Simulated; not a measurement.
# WN2: the cost of one run

Program: an electronic-structure code. Level of theory: DFT PBE, scalar-relativistic, plane waves, PAW, unless a step names another level. These are calculated values, not measurements.

## Step 1: The system as given

It takes space group P-6m2 (No. 187, hexagonal). The conventional cell has a = 2.925 Å, b = 2.925 Å, c = 3.913 Å, α = 90.00°, β = 90.00°, γ = 120.00°. Around W (site symmetry -6m2) lie 6 N at 2.10 Å. N (site symmetry 3m) is surrounded by 1 N at 1.42 Å.

Coordinates:

```
W N
1.0
     2.92532    0.00000    0.00000
    -1.46266    2.53340    0.00000
     0.00000    0.00000    3.91261
W N
1 2
Direct
  0.66667 0.33333 0.50000
  0.00000 0.00000 0.81825
  0.00000 0.00000 0.18175
```

At a tolerance of 0.02 Å it has space group P-6m2 (No. 187); it has 9.67 Å³/atom, an uncorrected energy of -0.25 eV/atom over the elements and, on its mesh, gap 1.11 eV.

## Step 2: Band edges anywhere in the zone

Input file input.yaml:

```yaml
crystal:
  lattice:
    - [2.9253190162, 2.9e-09, 0.0]
    - [-1.4626595106, 2.5334005807, 0.0]
    - [0.0, 0.0, 3.9126082862]
  atoms:
    - { symbol: W, position: [0.6666666667, 0.3333333333, 0.5] }
    - { symbol: "N", position: [0.0, 0.0, 0.8182495062] }
    - { symbol: "N", position: [0.0, 0.0, 0.1817504938] }
basis:
  ecutwfc: 420
kpoints:
  mp_grid: { grid: [12, 12, 8] }
  band_path: { path: [VBM, CBM], npoints: 2 }
hamiltonian:
  xc: pbe
scf:
  occupations: { method: gaussian, width: 0.02 }
output:
  forces: false
  stress: false
  eigenvalues: true
checkpoint:
  read: start.run
  write: ck
  compress: false
  write_wavefunctions: false
  write_every: 100000
```

Started as:

```bash
$ dft run input.yaml --threads 1 --pin off --max-ram 2560MiB --backend cpu --events-out ev --progress --plain --runs-dir out
```

**Question.** How long does this run take on 1 thread of Intel Xeon at 2.50GHz (Skylake/Cascade Lake), shared host, and how much memory does it need?

About 16 s, with a peak of 0.35 GiB.
